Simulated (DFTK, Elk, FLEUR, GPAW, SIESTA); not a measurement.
## Nb: energy against volume and a worked fit

```
CELL_PARAMETERS angstrom
-1.66395 1.66395 1.66395
1.66395 -1.66395 1.66395
1.66395 1.66395 -1.66395
ATOMIC_POSITIONS crystal
Nb 0.00000 0.00000 0.00000
```

The cell was scaled at fixed shape and fractions and run with SIESTA, files PseudoDojo sr-pbesol-0.4.1-standard, DZP (energy shift 0.003 Ry; two zetas on semicore shells); PBEsol, k mesh 11 × 11 × 11 on the cell of 1 atom, fermi-dirac occupations of 0.05 eV, no spin polarisation, no spin-orbit coupling. Energies are those that the program minimises, any entropy of the smearing included. For a metal such a mesh isn't converged to the digits shown.

| V (Å³/atom) | energy over the lowest row (meV/atom) |
| --- | --- |
| 17.3224 | 6.39 |
| 17.6910 | 0.00 |
| 18.0595 | ? |
| 18.4281 | 13.71 |
| 18.7967 | 32.08 |
| 19.1652 | 57.23 |
| 19.5338 | 88.52 |

Question: Fit the third-order Birch-Murnaghan form, give V0, B0 and B′, and predict the energy left open.

Answer: With y = (V0/V)^(2/3), E = E0 + (9 V0 B0/16) [(y - 1)³ B′ + (y - 1)² (6 - 4y)]. Least squares through the rows shown give V0 = 17.7595 Å³/atom, E0 = -0.14 meV, B0 = 186.7 GPa (1 eV/Å³ = 160.218 GPa) and B′ = 3.80, with a largest miss of 0.03 meV. At V = 18.0595 the form with these constants gives 2.73 meV; the run gave 2.70 meV an atom. Other set-ups at this level, from all their volumes (Å³/atom, GPa): DFTK, PseudoDojo SR PBEsol 0.4.1 standard (PBEsol): V0 17.609, B0 181.2; Elk, all-electron APW+lo, large basis: V0 17.594, B0 181.4; FLEUR, all-electron, FLAPW: V0 17.592, B0 181.2; GPAW, PAW data sets generated for this functional: V0 17.523, B0 181.4. Measured volume: 17.98 Å³/atom at 291.15 K (a printed reference work), so the fit lies -1.2 % from it. The runs are for a static lattice.

Wall time of the runs: PBEsol equation of state in GPAW, 66 s on one thread. The times give a sense of scale. The hosts were shared, so the times are rough.
